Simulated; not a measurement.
# Rb: a single-point run

Wanted: a converged single-point run for Rb, and a check of what comes out.

Computed with an electronic-structure code (DFT, PBE, all-electron LAPW, non-relativistic, unless a step's input says otherwise).

### Step 1. Starting point

It takes space group Im-3m (No. 229, cubic). Conventional cell: a = 10.605 Å, b = 10.605 Å, c = 10.605 Å, α = 90.00°, β = 90.00°, γ = 90.00°.

Coordinates:

```cif
data_structure
_symmetry_space_group_name_H-M 'P 1'
_symmetry_Int_Tables_number 1
_cell_length_a 9.1843
_cell_length_b 9.1843
_cell_length_c 9.1843
_cell_angle_alpha 109.471
_cell_angle_beta 109.471
_cell_angle_gamma 109.471
_cell_volume 596.38
loop_
_atom_site_label
_atom_site_type_symbol
_atom_site_fract_x
_atom_site_fract_y
_atom_site_fract_z
_atom_site_occupancy
Rb1 Rb 0.00000 0.00000 0.00000 1
```

### Step 2. The calculation

File input.yaml:

```yaml
crystal:
  lattice:
    - [-5.30257144, 5.30257144, 5.30257144]
    - [5.30257144, -5.30257144, 5.30257144]
    - [5.30257144, 5.30257144, -5.30257144]
  atoms:
    - { symbol: Rb, position: [0.0, 0.0, 0.0] }
kpoints:
  mp_grid: { grid: [8, 8, 8] }
  band_path:
    path:
      - [0.0, 0.0, 0.0]
      - [0.5, -0.5, 0.5]
      - [0.0, 0.0, 0.5]
      - [0.0, 0.0, 0.0]
      - [0.25, 0.25, 0.25]
      - [0.5, -0.5, 0.5]
      - [0.25, 0.25, 0.25]
      - [0.0, 0.0, 0.5]
    npoints: 5
scf:
  occupations: { method: fermi_dirac, width: 0.05 }
  max_iter: 80
hamiltonian:
  xc: pbe
  pseudopotentials:
    kind: all_electron
    lapw: { basis_error: 0.001 }
    relativity: none
output:
  forces: true
  stress: true
  eigenvalues: true
```

Launch:

```bash
$ dft run input.yaml --threads 1 --pin off --max-ram 2048MiB --backend cpu --events-out ev --progress --plain --runs-dir out
```

**Question.** How will this run end, and is anything wrong with its input?

The run converged and reported no error. That alone doesn't make the input a sound one.

The structure is inflated by the factor 1.89 between bohr and ångström. The shortest distance in the input is 9.18 Å.

Fix: divide the lengths by 1.8897.

Cost: of two timed runs behind this, the shorter took 1 s of wall time and the longer 1.4 s, on one thread of Arm Neoverse V2. The hosts were shared, so the times are rough. The program was a development build.
